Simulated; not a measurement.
The system is GdRh.

```
CELL_PARAMETERS angstrom
3.43500 0.00000 0.00000
0.00000 3.43500 0.00000
0.00000 0.00000 3.43500
ATOMIC_POSITIONS crystal
Gd 0.00000 0.00000 0.00000
Rh 0.50000 0.50000 0.50000
```

Base run:

| Property | Result |
| --- | --- |
| Program | unnamed code |
| Functional | LDA |
| Potentials or basis | all-electron LAPW, scalar-relativistic |
| Cutoff | 233 eV |
| Density cutoff | 933 eV |
| Basis error allowed | 0.001 eV/atom |
| k mesh | 6 × 6 × 6 |
| Occupations | fermi-dirac, width 0.05 eV |
| Spin | collinear spin, ferromagnetic start |
| Starting moments | [7.0, 0.6] μB |

Its results: pressure -6.7 GPa; net moment 6.93 μB per cell; site moments Gd +6.97; Rh -0.10 μB.

**Question.** The run is repeated on the same cell with these changes: functional from LDA to PBEsol. What comes out?

**Answer.** Pressure -3.1 GPa; net moment 6.91 μB per cell; site moments Gd +6.99; Rh -0.14 μB.

PBEsol binds less tightly than LDA, so the same cell stands under more pressure.

Caveats: the k mesh is thin for a metal, which can move the energy by tens of meV per atom; an open f shell can end in a state above the lowest.

Not every run made on this cell is shown here.

Wall times with 2 atoms in the input: LDA band structure, 15 s; PBEsol band structure, 17 s. They ran on 2 threads of Arm Neoverse V2. Launch command: `dft run input.yaml --threads 2 --pin off --max-ram 6144MiB --backend cpu --events-out ev --progress --plain --runs-dir out`. Each time covers all that its run computed. The hosts were shared, and the program was a development build.
